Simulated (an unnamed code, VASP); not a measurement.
One calculation of AlPt, two programs

File INCAR:

```
SYSTEM = AlPt
  ALGO = Normal
  EDIFF = 1E-6
  EDIFFG = -0.01
  ENCUT = 600
  GGA = PE
  IBRION = 2
  ISIF = 3
  ISMEAR = -1
  LASPH = .TRUE.
  LCHARG = .FALSE.
  LREAL = .FALSE.
  LWAVE = .FALSE.
  NELM = 60
  NSW = 40
  PREC = Accurate
  PSTRESS = 0
  SIGMA = 0.05
```

The input KPOINTS:

```
k-points
0
G
  5 5 5
  0 0 0
```

POSCAR

```
AlPt
1.0
    4.8789320700      0.0000000000      0.0000000000
    0.0000000000      4.8789320700      0.0000000000
    0.0000000000      0.0000000000      4.8789320700
Pt Al
4 4
Direct
    0.8449369400      0.6550630600      0.3449369400
    0.6550630600      0.3449369400      0.8449369400
    0.3449369400      0.8449369400      0.6550630600
    0.1550630600      0.1550630600      0.1550630600
    0.1559679000      0.3440321000      0.6559679000
    0.3440321000      0.6559679000      0.1559679000
    0.6559679000      0.1559679000      0.3440321000
    0.8440321000      0.8440321000      0.8440321000
```

Contents of input.yaml:

```yaml
crystal:
  lattice:
    - [4.87893207, 0.0, 0.0]
    - [0.0, 4.87893207, 0.0]
    - [0.0, 0.0, 4.87893207]
  atoms:
    - { symbol: Pt, position: [0.84493694, 0.65506306, 0.34493694] }
    - { symbol: Pt, position: [0.65506306, 0.34493694, 0.84493694] }
    - { symbol: Pt, position: [0.34493694, 0.84493694, 0.65506306] }
    - { symbol: Pt, position: [0.15506306, 0.15506306, 0.15506306] }
    - { symbol: Al, position: [0.1559679, 0.3440321, 0.6559679] }
    - { symbol: Al, position: [0.3440321, 0.6559679, 0.1559679] }
    - { symbol: Al, position: [0.6559679, 0.1559679, 0.3440321] }
    - { symbol: Al, position: [0.8440321, 0.8440321, 0.8440321] }
hamiltonian:
  xc: pbe
  pseudopotentials: { kind: paw }
kpoints:
  mp_grid: { grid: [5, 5, 5] }
scf:
  occupations: { method: fermi_dirac, width: 0.05 }
output:
  forces: true
  stress: true
  eigenvalues: true
relax:
  f_tol: 0.01
  max_steps: 40
  cell: { stress_tol: 0.05 }
```

The cell is a database's computed one.

Alike in both runs: task relaxation of cell and atoms; functional PBE; k mesh 5 × 5 × 5; occupations fermi-dirac, width 0.05 eV; no spin polarisation.

|  | VASP | unnamed code |
| --- | --- | --- |
| version | VASP 6.6.1 | unnamed code |
| potentials or method | VASP PAW PBE potentials, release 64 (Pt, Al) | unnamed-code PAW |
| plane-wave cutoff (eV) | 600 | 420 |
| valence electrons in the cell | 52 | 84 |

The unnamed code gave:

| Item | Value |
| --- | --- |
| gap on the k mesh at the Fermi level, each at its own relaxed structure (eV) | none |
| relaxed volume (Å³/atom) | 14.86 |
| relaxed cell length with the largest relative difference (Å) | 4.917 |
| energy change over the relaxation (meV/atom) | -5 |

Estimate VASP's values.

gap on the k mesh at the Fermi level, each at its own relaxed structure (eV): none; relaxed volume (Å³/atom): 14.85; relaxed cell length with the largest relative difference (Å): 4.916; energy change over the relaxation (meV/atom): -4.

A gap of «none» marks a metal or a gap that the smearing closes. The two sets of potentials don't hold the same shells in valence.

Caveats: the plane-wave basis is chosen anew once the cell has moved, so the energies of steps on either side of that aren't comparable (unnamed code). Spin-orbit coupling is left out, which matters for the levels of Pt.

Time and hardware:

|  | VASP | unnamed code |
| --- | --- | --- |
| wall time | not given | 8.5 s |
| run on | 1 core | 4 threads |
| processor | AMD EPYC 7571 | Arm Neoverse V2 |
| launch command | `mpirun -np 1 vasp_std > vasp.out` | `dft run input.yaml --threads 4 --pin off --max-ram 11264MiB --backend cpu --events-out ev --progress --plain --runs-dir out` |

Each run was timed once on a host shared with other jobs, which can slow it. The unnamed code's time covers its whole relaxation, of 5 steps. The unnamed code was a development build.
